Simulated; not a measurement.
# ZrHg: energy along a strain

ZrHg, P4/mmm, a = 3.147 Å, c = 4.170 Å (as given, not relaxed at this level: -0.7 GPa). The structure is a COD entry; whether it is the stable form wasn't checked. The program: PBEsol, PAW, 420 eV, Γ-centred 16×16×12 mesh on 2 atoms, Gaussian smearing 0.15 eV; no spin polarisation. Cell vectors (Å): 3.147 0.000 0.000; 0.000 3.147 0.000; 0.000 0.000 4.170. The cell is strained by x per cent times the pattern (0 0 0 0 1 0) in the order xx yy zz yz xz xy (engineering shears), with fractional coordinates held. y is the free energy over the start, V0 = 20.649 Å³/atom. Symmetry makes y even in x.

| x (%) | y (meV/atom) |
| --- | --- |
| -6.00 | ? |
| -3.00 | 4.43 |
| 0.00 | 0.00 |
| 0.75 | 0.28 |
| 1.50 | 1.11 |
| 2.25 | 2.49 |
| 3.75 | 6.93 |
| 4.50 | 9.99 |
| 5.25 | 13.60 |

Problem. Fit y = c2 x² + c4 x⁴ to the other rows, get the stiffness along the pattern, and predict the missing energy.

Solution. Least squares on the rows shown. y = 0.49210 x² + 5.0436×10⁻⁵ x⁴. The clamped-ion stiffness p·C·p = 2 × 4.921 eV × 160.2 / 20.649 Å³ = 76 GPa, which is C55 in these axes (second derivative at the start, which stands under stress). At x = -6.00 the fit asked for gives 17.78 meV/atom. The run gave 17.78 meV/atom, the same to the digits shown.

Spin–orbit coupling is left out, which can shift energies with elements as heavy as these.

Cost: 9 of the runs behind this (PBEsol single point; inputs of 2 atoms) needed 11 to 45 s of wall time each (median 32 s), on one thread of Arm Neoverse V1. Launch command: `dft run input.yaml --threads 1 --pin off --max-ram 2560MiB --backend cpu --events-out ev --progress --plain --runs-dir out`. The hosts were shared, so the times are rough. The program was a development build.
